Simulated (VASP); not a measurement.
The system is Cu2O (Cuprite).

```
Cu O
1.0
     4.26000    0.00000    0.00000
     0.00000    4.26000    0.00000
     0.00000    0.00000    4.26000
Cu O
4 2
Cartesian
  3.1950 1.0650 3.1950
  3.1950 3.1950 1.0650
  1.0650 3.1950 3.1950
  1.0650 1.0650 1.0650
  2.1300 2.1300 2.1300
  0.0000 0.0000 0.0000
```

| Item | Value |
| --- | --- |
| Program | VASP 6.6.1 |
| Task | relaxation of cell and atoms |
| Functional | PBE |
| Potentials or basis | VASP PAW PBE potentials, release 54 (Cu, O) |
| Cutoff | 600 eV |
| k mesh | 6 × 6 × 6 |
| Occupations | fermi-dirac, width 0.05 eV |
| Spin | no spin polarisation |

At the start: pressure 4.1 GPa; volume 12.88 Å³/atom.

Problem. How do energy, volume and symmetry change on relaxing?

Solution. Over 4 steps the energy falls by 5.3 meV/atom and the volume is 13.33 Å³/atom (+3.4 %); space group Pn-3m (No. 224, to 0.05 Å).

Step by step:
```tsv
step	energy change (eV)	largest force (eV/Å)	pressure (GPa)	volume (Å³)
1	0.0000	0.0000	4.07	77.31
2	-0.0265	0.0000	-1.51	81.03
3	-0.0315	0.0000	0.07	79.90
4	-0.0315	0.0000	0.02	79.96
```

Final structure:
```
CELL_PARAMETERS angstrom
4.30811 0.00000 0.00000
0.00000 4.30811 0.00000
0.00000 0.00000 4.30811
ATOMIC_POSITIONS crystal
Cu 0.75000 0.25000 0.75000
Cu 0.75000 0.75000 0.25000
Cu 0.25000 0.75000 0.75000
Cu 0.25000 0.25000 0.25000
O 0.50000 0.50000 0.50000
O 0.00000 0.00000 0.00000
```

Cost: the PBE cell relaxation behind this (6 atoms in its input) needed 85 s of wall time on one MPI rank of Intel Xeon Platinum 8559C (Emerald Rapids). The command was `mpirun -np 1 vasp_std > vasp.out`. The host was shared with other jobs, which can slow a run.
